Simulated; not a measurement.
**TaRu (Pm-3m), a vibration from a frozen displacement**

Method: DFT PBEsol, scalar-relativistic, plane waves, PAW. Settings: plane waves to 420 eV, k-mesh 16×16×16 (Γ-centred), Gaussian smearing 0.15 eV. Spin–orbit coupling is left out, which matters for the heavy elements here. No spin polarisation. Energies are free energies at this smearing, counted from the undisturbed cell; pressure is positive in compression.

Reference structure (as given, not relaxed at this level; it stands at -11.0 GPa, and it needn't be the usual structure):

```yaml
crystal:
  lattice:
    - [3.18700, 0.00000, 0.00000]
    - [0.00000, 3.18700, 0.00000]
    - [0.00000, 0.00000, 3.18700]
  atoms:
    - { symbol: Ta, position: [0.50000, 0.50000, 0.50000] }
    - { symbol: Ru, position: [0.00000, 0.00000, 0.00000] }
```

Every Ta atom is moved by x along the Cartesian unit vector (-0.577, -0.577, -0.577); the cell and all other atoms stay fixed. The cell's volume is 32.37 Å³; the moved atoms weigh 180.948 u together and the others 101.070 u. Some rows repeat others by symmetry and weren't run.

```
  x (Å)  ΔE (meV/cell) total force on the moved atoms along the move (eV/Å) pressure (GPa)
-0.2000          78.91                                                0.8832         -8.2092
-0.1750          58.72                                                0.7342         -8.8773
-0.1500          42.07                                                0.6000         -9.4479
-0.1250          28.60                                                0.4793         -9.9239
-0.1000          18.00                                                0.3701        -10.3087
-0.0750          10.00                                                0.2705        -10.6050
-0.0500           4.41                                                0.1772        -10.8150
-0.0250           1.10                                                0.0876        -10.9403
 0.0000           0.00                                                0.0000        -10.9821
 0.0250           1.10                                               -0.0876        -10.9403
 0.0500           4.41                                               -0.1772        -10.8150
 0.0750          10.00                                               -0.2705        -10.6050
 0.1000          18.00                                               -0.3701        -10.3087
 0.1250          28.60                                               -0.4793         -9.9239
 0.1500          42.07                                               -0.6000         -9.4479
 0.1750          58.72                                               -0.7342         -8.8773
 0.2000          78.91                                               -0.8832         -8.2092
```

Q: What frequency belongs to this motion?

A: The force constant is k = −dF/dx = 3.506 eV/Å², from the parabola through x = -0.0250, 0 and 0.0250. In every cell the moved atoms swing against the rest, so the mass is μ = m₁m₂/(m₁ + m₂) = 64.848 u, and ν̃ = 521.5 cm⁻¹ × √(|k|/μ) = 121 cm⁻¹, at this cell's pressure of -11.0 GPa. To first order in x, and within 1 %, the force on every atom lies along the move and, within each of the two groups, in proportion to the atom's mass, so this is itself a mode at the zone centre of this cell.

Q: How far does the harmonic law reach?

A: At x = -0.200 Å, kx²/2 = 70.11 meV against the computed 78.91 meV (+12.5 %): the well stiffens in this direction at large amplitude.

Q: The pressure changes with x². What does that say about the frequency under compression?

A: With E = k(V)x²/2, k ∝ V^(−2γ) and x scaling with the cell as V^(1/3), P − P0 = −∂E/∂V = (2γ − 2/3) ΔE/V. At x = 0.0500 Å, V(P − P0) = 32.37 × 0.16709 / 160.2 eV = 33.76 meV and ΔE = 4.41 meV, so γ = 1/3 + V(P − P0)/(2ΔE) = 4.16. This is the Grüneisen parameter of the motion under uniform scaling of the cell: shrinking the cell evenly by 1 % in volume raises the frequency by about 4.16 %.

In a metal these slopes depend on the k mesh and the smearing.

The restoring force opposes the displacement at every amplitude, so the cubic cell is stable against this rigid shift of the Ta sublattice against Ru. Inversion symmetry removes the odd terms in the energy. The stiffening at large amplitude fits a move straight towards a Ru neighbour, where overlap repulsion grows faster than the opposite, lengthened contact relaxes.

The Grüneisen parameter of 4.16 is large for a metal. A probable reason is that the cell is stretched: the Ta–Ru d bonds and short-range repulsion are weakened, leaving a small force constant that changes steeply with volume. The 121 cm⁻¹ therefore probably underestimates the frequency at this method's equilibrium volume, where the contacts are shorter.

The stable optical mode doesn't conflict with the known transformation of cubic TaRu to lower-symmetry phases on cooling. That transformation involves a tetragonal distortion of the lattice, usually linked to a high density of d states at the Fermi level, which a sublattice shift in a fixed cubic cell doesn't probe.

Cost: 9 of the runs behind this (PBEsol single point; inputs of 2 atoms) needed 6.8 to 32 s of wall time each (median 23 s), on one thread of Arm Neoverse V1 or Intel Xeon Platinum 8259CL (Skylake/Cascade Lake). Launch command: `dft run input.yaml --threads 1 --pin off --max-ram 2560MiB --backend cpu --events-out ev --progress --plain --runs-dir out`. The hosts were shared, so the times are rough. The program was a development build.
